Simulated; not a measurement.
## Relativity in BeNi

```
Be Ni
1.0
     2.58700    0.00000    0.00000
     0.00000    2.58700    0.00000
     0.00000    0.00000    2.58700
Be Ni
1 1
Direct
  0.00000 0.00000 0.00000
  0.50000 0.50000 0.50000
```

Atom numbers follow the list: Be1, Ni2.

Structure from Materials Project entry mp-1033 (possibly hypothetical), not relaxed further.

Spin polarisation is left out, and whether a magnetic state lies lower isn't shown here.

One fixed cell is solved with PBEsol by all-electron LAPW under different relativistic treatments. Pressure is positive in compression.

Settings: a Γ-centred 14×14×14 k mesh, Fermi–Dirac smearing of 0.03 eV, basis error target 0.5 meV/atom, no spin polarisation.

| setting | P (GPa) | lowest level at Γ above −25 eV, from the valence-band top or, without a gap, the Fermi level (eV) |
| --- | --- | --- |
| scalar-relativistic | -1.00 | -10.51 |
| non-relativistic | ? | ? |
| with spin–orbit coupling | -0.98 | -10.52 |

Task: Fill in "lowest level at Γ above −25 eV, from the valence-band top or, without a gap, the Fermi level (eV)" for the row "non-relativistic".

Result: -10.33.

Task: Give the missing entry: row "non-relativistic", column "P (GPa)".

Result: 1.89.

Timing: 3 timed runs behind this (inputs of 2 atoms) needed 11 to 72 s of wall time each, on one thread of Arm Neoverse V2 (where recorded). Launch command: `dft run input.yaml --threads 1 --pin off --max-ram 2048MiB --backend cpu --events-out ev --progress --plain --runs-dir out`. Some hosts were shared, so the times are rough. The program was a development build.
